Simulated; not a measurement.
Crystal: CuAu.

```
Au Cu
1.0
     1.44306    0.83315    4.25617
    -1.44306    0.83315    4.25617
     0.00000   -1.66630    4.25617
Au Cu
1 1
Direct
  0.00000 0.00000 0.00000
  0.50000 0.50000 0.50000
```

The cell comes from a database or a generator and needn't be the stable form of this composition.

Base run:

```yaml
Program: an electronic-structure code
Functional: r2SCAN
Potentials_or_basis: all-electron LAPW, scalar-relativistic
Cutoff: 273 eV
Density_cutoff: 1093 eV
Basis_error_allowed: 0.001 eV/atom
k_mesh: 11 × 11 × 11
Occupations: fermi-dirac, width 0.05 eV
Spin: no spin polarisation
```

Its results: pressure -4.7 GPa.

After a change of settings the same cell gave: pressure -12.8 GPa. Which change was it?
A. functional from r2SCAN to PBEsol
B. functional from r2SCAN to PBEsol; potentials or basis from all-electron LAPW, scalar-relativistic to all-electron PAW datasets made for the crystal
C. functional from r2SCAN to PBEsol; k mesh from 11 × 11 × 11 to 8 × 8 × 8
D. functional from r2SCAN to LDA

D.

Not every run made on this cell is shown here.

Time and hardware: 7 timed runs behind this (inputs of 2 atoms) took 20 s to 3.9 min of wall time each (median 90 s), on one thread of various AMD EPYC and Intel Xeon processors. The hosts were shared with other jobs. The program was a development build.
